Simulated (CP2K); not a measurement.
Here is a CP2K 2026.2 calculation.

File alpt_scf.inp:

```
&GLOBAL
  PROJECT alpt_scf
  RUN_TYPE ENERGY_FORCE
  PRINT_LEVEL LOW
&END GLOBAL
&FORCE_EVAL
  METHOD QS
  STRESS_TENSOR ANALYTICAL
  &DFT
    BASIS_SET_FILE_NAME BASIS_MOLOPT_UZH
    POTENTIAL_FILE_NAME POTENTIAL_UZH
    &MGRID
      CUTOFF 450
      REL_CUTOFF 60
      NGRIDS 5
    &END MGRID
    &QS
      METHOD GPW
      EPS_DEFAULT 1.0E-10
    &END QS
    &KPOINTS
      SCHEME MONKHORST-PACK 9 9 9
      GAMMA_CENTERED T
      SYMMETRY T
      SYMMETRY_BACKEND SPGLIB
    &END KPOINTS
    &SCF
      SCF_GUESS ATOMIC
      EPS_SCF 1.0E-6
      MAX_SCF 100
      ADDED_MOS 13
      CHOLESKY OFF
      EPS_EIGVAL 1.0E-7
      &DIAGONALIZATION ON
        ALGORITHM STANDARD
      &END DIAGONALIZATION
      &MIXING ON
        METHOD BROYDEN_MIXING
        ALPHA 0.4
        BETA 1.5
        NBUFFER 8
      &END MIXING
      &SMEAR ON
        METHOD FERMI_DIRAC
        ELECTRONIC_TEMPERATURE [K] 580.226
      &END SMEAR
    &END SCF
    &XC
      &XC_FUNCTIONAL PBE
      &END XC_FUNCTIONAL
    &END XC
    &PRINT
      &KPOINTS ON
      &END KPOINTS
      &MULLIKEN ON
      &END MULLIKEN
      &MO ON
        ENERGIES T
        OCCUPATION_NUMBERS T
        &EACH
          QS_SCF 0
        &END EACH
        ADD_LAST NUMERIC
      &END MO
      &LOWDIN ON
      &END LOWDIN
      &HIRSHFELD ON
        SHAPE_FUNCTION DENSITY
      &END HIRSHFELD
      &E_DENSITY_CUBE ON
        STRIDE 1
      &END E_DENSITY_CUBE
      &V_HARTREE_CUBE ON
        STRIDE 1
      &END V_HARTREE_CUBE
      &ELF_CUBE ON
        STRIDE 1
      &END ELF_CUBE
    &END PRINT
  &END DFT
  &SUBSYS
    &CELL
      ABC 3.0915460000 3.0915460000 3.0915460000
      ALPHA_BETA_GAMMA 90.0000000000 90.0000000000 90.0000000000
      PERIODIC XYZ
    &END CELL
    &COORD
      SCALED
      Pt  0.5000000000 0.5000000000 0.5000000000
      Al  0.0000000000 0.0000000000 0.0000000000
    &END COORD
    &KIND Pt
      BASIS_SET TZVP-MOLOPT-PBE-GTH-q18
      POTENTIAL GTH-PBE-q18
    &END KIND
    &KIND Al
      BASIS_SET TZVP-MOLOPT-PBE-GTH-q3
      POTENTIAL GTH-PBE-q3
    &END KIND
    &PRINT
      &ATOMIC_COORDINATES ON
      &END ATOMIC_COORDINATES
      &CELL ON
      &END CELL
    &END PRINT
  &END SUBSYS
  &PRINT
    &FORCES ON
    &END FORCES
    &STRESS_TENSOR ON
    &END STRESS_TENSOR
  &END PRINT
&END FORCE_EVAL
```

Potentials or basis: POTENTIAL_UZH Pt GTH-PBE-q18, Al GTH-PBE-q3; TZVP-MOLOPT-PBE-GTH basis.

Run with:

```console
$ OMP_NUM_THREADS=1 cp2k.psmp -i alpt_scf.inp -o alpt_scf.out
```

Q: Predict the Mulliken charges.

A: Pt -0.15; Al +0.15 e.

Q: Estimate the pressure.

A: -0.6 GPa.

Q: Predict the band gap on the k mesh.

A: None (metal or under the smearing width).

Caveat: the basis of atomic orbitals isn't converged, which shifts pressures, moduli and gaps. Spin-orbit coupling is left out, which matters for the levels of Pt.

Time and hardware: a run of the PBE single point behind this (2 atoms in its input) took 1.7 min on one thread of AMD EPYC 7R43 (Zen 3). The host was shared with other jobs.
